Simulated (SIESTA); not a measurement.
Runs of SIESTA 5.4.2 on Sn. The structure is cubic, space group Fd-3m (No. 227). Conventional cell: a = 6.467 Å, b = 6.467 Å, c = 6.467 Å, α = 90.00°, β = 90.00°, γ = 90.00°. Around Sn (site symmetry -43m) lie 4 Sn at 2.80 Å. This isn't the form of Sn at room conditions, which is tetragonal (white tin).

```csv
potentials or basis,gap on the mesh (eV),pressure (GPa),relaxed volume (Å³/atom)
"PseudoDojo 0.4 standard (PBE files), DZDP (energy shift 0.003 Ry; two zetas on semicore shells)",none,0.0,37.66
"PseudoDojo 0.4 standard (PBE files), DZP (energy shift 0.003 Ry; two zetas on semicore shells)",none,0.0,(a)
"PseudoDojo 0.4 standard (PBE files), SZP (energy shift 0.003 Ry)",none,0.0,(b)
"PseudoDojo 0.4 standard (PBE files), TZP (energy shift 0.003 Ry; two zetas on semicore shells)",none,0.0,37.24
"PseudoDojo 0.4 standard (PBE files), SZ (energy shift 0.003 Ry)",none,0.1,39.08
"PseudoDojo 0.4 standard (PBE files), TZDP (energy shift 0.003 Ry; two zetas on semicore shells)",none,0.0,37.52
"PseudoDojo 0.4 standard (PBE files), DZ (energy shift 0.003 Ry; two zetas on semicore shells)",none,0.0,36.89
```

Alike in all rows: task relaxation of cell and atoms; level PBE; no spin polarisation; cell relaxed; k mesh 5 × 5 × 5; smearing fermi-dirac 0.05 eV; grid cutoff 500 Ry; energy shift 0.003 Ry.

Problem. Estimate the missing entries.

Solution. (a) 37.32; (b) 38.40.

Caveats: the basis of atomic orbitals isn't converged, which shifts pressures, moduli and gaps; the basis has no polarisation orbitals (some runs); the volume moved by over 15 % (some runs).

A k mesh can miss the band edges, and the runs leave out spin-orbit coupling on Sn.

A gap of «none» marks a metal or a gap under the smearing width.

Time and hardware: 7 timed runs behind this (PBE cell relaxation; inputs of 2 atoms) took 17 s to 3.2 min of wall time each (median 88 s), on one thread of Arm Neoverse V2. Launch command of the longest: `siesta < Sn.fdf > Sn.out 2>&1`. The hosts were shared, so the times are rough.
